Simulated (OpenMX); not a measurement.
# TiRh in OpenMX: the effect of volume scale

Crystal: TiRh.

```
CELL_PARAMETERS angstrom
2.86335 0.00000 0.00000
0.00000 2.86335 0.00000
0.00000 0.00000 3.21025
ATOMIC_POSITIONS crystal
Rh 0.00000 0.00000 0.00000
Ti 0.50000 0.50000 0.50000
```

Alike in all runs:

```yaml
Program: OpenMX 3.8.5
Task: single point
Functional: PBE
Potentials_or_basis: OpenMX 2013 PBE set, Rh7.0-s3p2d2, Ti7.0-s3p2d2, grid cutoff 400 Ry
k_mesh: 7 × 7 × 7
Occupations: fermi-dirac, width 0.05 eV
Spin: no spin polarisation
```

Task: One run gave: pressure -11.1 GPa. Which volume scale did it use?
A. 1.04
B. 1
C. 0.92
D. 1.08
E. 0.88

Result: D.

```csv
volume scale,pressure (GPa)
0.88,37.3
0.92,23.1
0.96,11.6
1,2.3
1.04,-5.1
1.08,-11.1
```

Caveats: the basis of atomic orbitals isn't converged, which shifts pressures, moduli and gaps.

Cost: 6 timed runs behind this (PBE single point; inputs of 2 atoms) took 99 s to 2.1 min of wall time each (median 1.9 min), on one thread of Arm Neoverse V1. Launch command: `openmx TiRh.dat -nt 1 > TiRh.std`. The hosts were shared with other jobs, which can slow a run.
